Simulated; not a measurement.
**FeAgO₂, settings compared**

The input file (plane waves):

```yaml
crystal:
  lattice:
    - [1.51656051, 0.87558402, 6.18447898]
    - [-1.51656051, 0.87558402, 6.18447898]
    - [0.0, -1.75117803, 6.18447898]
  atoms:
    - { symbol: Ag, position: [0.0, 0.0, 0.0] }
    - { symbol: O, position: [0.1112, 0.1112, 0.1112] }
    - { symbol: O, position: [0.8888, 0.8888, 0.8888] }
    - { symbol: Fe, position: [0.5, 0.5, 0.5] }
  symmetry: { tolerance: 0.0003 }
kpoints:
  mp_grid: { grid: [7, 7, 7], shift: [0, 0, 0] }
magnetization:
  spin_polarized: false
scf:
  occupations: { method: cold, width: 0.1033 }
hamiltonian:
  pseudopotentials: { kind: paw }
  xc: r2scan
basis:
  ecutwfc: 500
output:
  forces: true
  stress: true
  eigenvalues: true
```

Launch command:

```bash
dft run input.yaml --threads 1 --pin off --max-ram 2560MiB --backend cpu --events-out ev --progress --plain --runs-dir out
```

Origin of the cell: a database entry, scaled a little.

Output of this run (shortened):

```
Warning: crystal.lattice misses the space group found at crystal.symmetry.tolerance 3.0e-4 in a digit that the deck types, which is why this is a warning: making the lattice exact moves one o […]
basis.fft_grid_basis auto: the FFT boxes are laid along the combinations [[1, 0, -1], [0, 1, -1], [0, 0, 1]] of the cell's own vectors, 3.033, 3.033 and 6.428 Å long. The dense box has 24×24×48 points. […]
Pseudopotentials: kind: paw
Pseudopotential: Ag, paw, valence charge 19, recommended cutoff 500 eV (meta_gga), Ag.paw
Pseudopotential: O, paw, valence charge 6, recommended cutoff 500 eV (meta_gga), O.paw
Pseudopotential: Fe, paw, valence charge 16, recommended cutoff 500 eV (meta_gga), Fe.paw
Functional definition: r2SCAN
  exchange = r2scan_x(k0 = k0, k1 = k1, a1 = a1)
  correlation = r2scan_c
Crystal: 4 atoms, lattice volume = 49.274 Å³
Basis set: ecut = 500 eV, 1277 PW (Γ), FFT grids on a1−a3, a2−a3, a3, exchange–correlation on 96×96×192 points (64 copies of the dense FFT grid, shifted against one another)
[… 13 lines left out …]
Initial density: superposition of atomic densities (neutral atoms: chi_scale 0, normalization atom), corrected by the library's trained network
Functional: x = r2scan, c = r2scan; τ floored in thin density (d = 2e-4 eV/Å³)
SCF iter   1: F=—  HF=-13224.649289 eV  Δρ=2.19e-2  dr2=1.89e-1  dr2_τ=1.63e-1
SCF iter   2: F=—  HF=-13224.764488 eV  S|Δr|=    0.00e0  Δρ=1.62e-2  dr2=7.07e-2  dr2_τ=3.39e-3  defer=44
SCF iter   3: F=—  HF=-13224.756577 eV  S|Δr|=    0.00e0  Δρ=1.26e-2  dr2=4.76e-2  dr2_τ=1.32e-3  defer=44
SCF iter   4: F=—  HF=-13224.750279 eV  S|Δr|=    0.00e0  Δρ=6.05e-3  dr2=1.71e-2  dr2_τ=4.66e-4  defer=44
SCF iter   5: F=—  HF=-13224.748786 eV  S|Δr|=    0.00e0  Δρ=3.60e-3  dr2=4.82e-3  dr2_τ=1.40e-4  defer=44
SCF iter   6: F=—  HF=-13224.748546 eV  S|Δr|=    0.00e0  Δρ=1.43e-3  dr2=1.35e-3  dr2_τ=3.39e-5  defer=44
SCF iter   7: F=—  HF=-13224.748452 eV  S|Δr|=    0.00e0  Δρ=6.15e-4  dr2=2.64e-4  dr2_τ=2.14e-6  defer=44
SCF iter   8: F=—  HF=-13224.748427 eV  S|Δr|=    0.00e0  Δρ=9.87e-5  dr2=5.74e-6  dr2_τ=4.60e-7  defer=44
SCF iter   9: F=—  HF=-13224.748414 eV  S|Δr|=    0.00e0  Δρ=2.89e-5  dr2=3.08e-7  dr2_τ=1.77e-8  defer=44
SCF iter  10: F=-13224.748414 eV  HF=-13224.748414 eV  S|Δr|=    0.00e0  Δρ=4.77e-6  dr2=3.89e-9  dr2_τ=2.17e-10
SCF 1 converged in 10 iterations: F = -13224.748414 eV  dr2 = 3.89e-9
SCF converged after 10 iterations
Stability not checked: this state was not tested for a lower state beside it, because cold or Methfessel-Paxton smearing, or corrected tetrahedra, fill the levels in a way that the test cannot read (fill_not_monotonic; […]
Free energy (F): -13224.748414 eV
Harris-Foulkes:  -13224.748414 eV  (|F-HF|=1.44e-10)
Internal energy: -13224.754577 eV  (E = F + TS)
E sigma→0 (E₀):  -13224.750469 eV
Entropy (-TS):   0.006163 eV (1.541 meV/atom)
Fermi energy:    11.263965 eV
--- Per-component energies (eV) ---
  E_band       = -674.169766
  E_kinetic    = 1217.917465
  E_local      = -5787.768244  (includes V_loc(G=0)·N_el)
  E_nonlocal   = 399.979698
  E_hartree    = 2451.013984
  E_xc         = -433.919363
  E_vxc        = -634.825333  (∫ρ·V_xc dr)
  E_paw        = -5617.137317  (= ΣΔE_a)
  E_vpaw       = -815.131342  (= ΣTr[D̂ρ^β])
  E_aug_tail   = 0.002137  (compensation charges beyond the density's cutoff)
  E_vtau       = 43.630807  (kinetic-family band-sum trace: ∫τ·v_τ [+ j·A + Jᵃ·Aᵃ] dr)
  E_ewald      = -5453.980270
  E_core_change = -0.862667  (= ΣΔE_core)
  E_smearing   = 0.006163  (= −TS)
  Σ components = -13224.748414   (vs F -13224.748414, Δ=0.00e0)
--- Forces (eV/Å), atoms counted from 1 ---
  atom   1  Ag     0.000000     0.000000     0.000000
  atom   2  O      0.000000    -0.000001     1.891630
  atom   3  O     -0.000000     0.000001    -1.891630
  atom   4  Fe     0.000000     0.000000     0.000000
  max |Σ_I F_I| component: 2.22e-16 eV/Å
--- Stress (GPa, compression-positive) ---
      -20.894999       0.000000       0.000000
        0.000000     -20.894999      -0.000003
        0.000000      -0.000003     -11.103325
  P = ⅓ Tr σ = -17.6311 GPa (-176.311 kbar)
```

The same input was run again with these changes:

1. `scf.algorithm` default → density_mixing; `basis.ecutwfc` 500 → "22.0 Ry"
2. `scf.convergence.dr2_threshold` default → 1.0e-09
3. `scf.eigensolver.kind` default → davidson; `scf.occupations.method` cold → tetrahedron; `scf.occupations.width` 0.1033 → default

| run | end | SCF iterations | P (GPa) | max force component (eV/Å) | gap on mesh (eV) | moment (μB) | ΔE(σ→0) (meV/atom) |
| --- | --- | --- | --- | --- | --- | --- | --- |
| base | converged | 10 | -17.63 | 1.892 | – | – | 0 |
| 1 | converged | 11 | -17.08 | 1.793 | – | – | 360.91 |
| 2 | converged | 12 | -17.63 | 1.892 | – | – | 0.00 |
| 3 | converged | 10 | -17.64 | 1.880 | – | – | -0.63 |

Energies are compared only where functional, datasets, charge and starting cell are the same.

Not properties of the system: run 1 (too coarse or loose: `basis.ecutwfc` = "22.0 Ry").

Caveats of the base run: no spin polarisation, so a magnetic state may lie lower; the k mesh is coarse if the cell is a metal.

Run 1: the cutoff lies below the datasets' advice.
Run 3: forces and stress under tetrahedra may miss the slope of the energy.

Time of the base run: 4.8 s on 1 thread of Intel(R) Xeon(R) 6975P-C (Granite Rapids), on a shared host, peak memory 0.66 GiB, from the program's own first density.
